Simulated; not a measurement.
## ¹⁷O NMR of the central transition in RbCa2Ta3O10

Cell: an entry of the Crystallography Open Database (COD) whose atoms were relaxed with PBE, the cell held.

Space group P4/mmm (No. 123); a = 3.8573, c = 15.0440 Å.

| site | Wyckoff | site symmetry | x | y | z |
| --- | --- | --- | --- | --- | --- |
| Rb | 1d | 4/mmm | 0.5000 | 0.5000 | 0.5000 |
| Ca | 2h | 4mm | 0.5000 | 0.5000 | 0.1508 |
| Ta4 | 1a | 4/mmm | 0.0000 | 0.0000 | 0.0000 |
| Ta5 | 2g | 4mm | 0.0000 | 0.0000 | 0.2857 |
| O7 | 2g | 4mm | 0.0000 | 0.0000 | 0.4044 |
| O9 | 4i | 2mm. | 0.0000 | 0.5000 | 0.2555 |
| O13 | 2f | mmm. | 0.0000 | 0.5000 | 0.0000 |
| O15 | 2g | 4mm | 0.0000 | 0.0000 | 0.1306 |

One atom of each set is listed.

Computed with an electronic-structure code: DFT, PBE, plane waves and PAW, scalar-relativistic, 420 eV cutoff, Γ-centred 5×5×2 k-points, Fermi–Dirac smearing 0.02 eV.

¹⁷O has I = 5/2 and Q = -25.58 mb (Pyykkö 2018); at 9.4 T its Larmor frequency is ν₀ = 54.3 MHz. Only the quadrupole interaction is simulated: positions count from each site's isotropic chemical shift, and J coupling is left out, as are shift anisotropy and dipolar coupling, which fast spinning averages.

**Question.** Give C_Q, η, the quadrupolar product P_Q = |C_Q|(1 + η²/3)^½, the second-order isotropic shift and the breadth of the pattern (fast magic-angle spinning) for each O site.

**Answer.** 

```json
{"site": "O7", "first shell": "1 Ta at 1.79 Å; also 4 Rb at 3.08 Å", "C_Q (MHz)": "2.79", "η": "0.00", "P_Q (MHz)": "2.79", "δ_QIS (ppm)": "-15.9", "breadth (kHz)": "1.84"}
{"site": "O9", "first shell": "2 Ta at 1.98 Å, angle 154°; also 2 Ca at 2.49 Å", "C_Q (MHz)": "1.69", "η": "0.99", "P_Q (MHz)": "1.95", "δ_QIS (ppm)": "-7.71", "breadth (kHz)": "0.917"}
{"site": "O13", "first shell": "2 Ta at 1.93 Å, angle 180°; also 4 Ca at 2.98 Å", "C_Q (MHz)": "-0.440", "η": "0.24", "P_Q (MHz)": "0.445", "δ_QIS (ppm)": "-0.403", "breadth (kHz)": "0.0497"}
{"site": "O15", "first shell": "2 Ta at 1.96–2.33 Å, angle 180°; also 4 Ca at 2.74 Å", "C_Q (MHz)": "0.198", "η": "0.00", "P_Q (MHz)": "0.198", "δ_QIS (ppm)": "-0.0800", "breadth (kHz)": "0.00931"}
```

δ_QIS = −(ν_Q²/30ν₀²)[I(I+1) − 3/4](1 + η²/3) × 10⁶ ppm with ν_Q = 3|C_Q|/[2I(2I−1)]; it falls as 1/B₀² in ppm, and the breadth as 1/B₀ in kHz.

An axis of threefold or higher order runs through O7 and O15, so V_zz lies along it and η is zero.

At this cell the PBE pressure is 7 GPa, so with PBE the cell would grow if it were relaxed. Without spin–orbit coupling the gradients at and beside Ta can be off by some per cent, at some sites by more. The database positions were far from equilibrium, so the relaxed structure may not be the compound's real one.

The relaxation (7 steps) took 25 s of wall time (25 s of CPU time) and 0.67 GiB at its peak, on 1 thread of AMD EPYC 9R45 (Zen 5) (x86_64; 16 cores open to the job, memory cap 2.5 GiB, no GPU), a shared host with a load of 0.2 a core.
